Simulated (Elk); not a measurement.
Se: a sweep of one setting

```xyz
2
Lattice="1.3943 -4.0390 0.0000 1.3943 4.0390 0.0000 0.0000 0.0000 4.6134" Properties=species:S:1:pos:R:3 pbc="T T T"
Se    1.3943   -3.5192    3.4601
Se    1.3943    3.5192    1.1534
```

Atoms are numbered in the order listed.

The cell is the one relaxed in the Materials Project (mp-1009757), not relaxed further here; entries there can be hypothetical.

Sphere radii of the base run: Se 2.20 bohr.

These are results of Elk 11.2.3 with local patches, DFT, PBE, all-electron APW+lo, Dirac cores, scalar-relativistic bands, not measurements.

The runs use a Γ-centred 11×11×6 k mesh, Fermi–Dirac smearing of 0.0816 eV, R·Kmax = 8 on the mean sphere radius, lmax = 10, no spin polarisation; no run of a second program bears this one out, and levels, gaps and moments can depend on Elk's basis and start. One setting is then changed at a time.

| relativity and nucleus | free energy less the base's (meV/atom) | Vzz Se1 (10²¹ V/m²) | Se1 1s below the Fermi level (eV) | charge in the sphere of Se1 (e) | loops | basis size at Γ |
| --- | --- | --- | --- | --- | --- | --- |
| as above (base) | 0.0 | -36.59 | 12496.29 | 31.766 | 16 | 317 |
| speed of light scaled by 5 | 757265 | -34.78 | 12304.16 | 31.730 | 16 | 317 |
| speed of light scaled by 1.5 | 443612 | -35.54 | 12383.71 | 31.745 | 16 | 317 |

Run times: 3 timed runs behind this (inputs of 2 atoms) took 1.9 to 3 min of wall time each, on one thread of Arm Neoverse N1 (where recorded). Launch command of the longest: `OMP_NUM_THREADS=1 elk`. Some hosts were shared, so the times are rough.
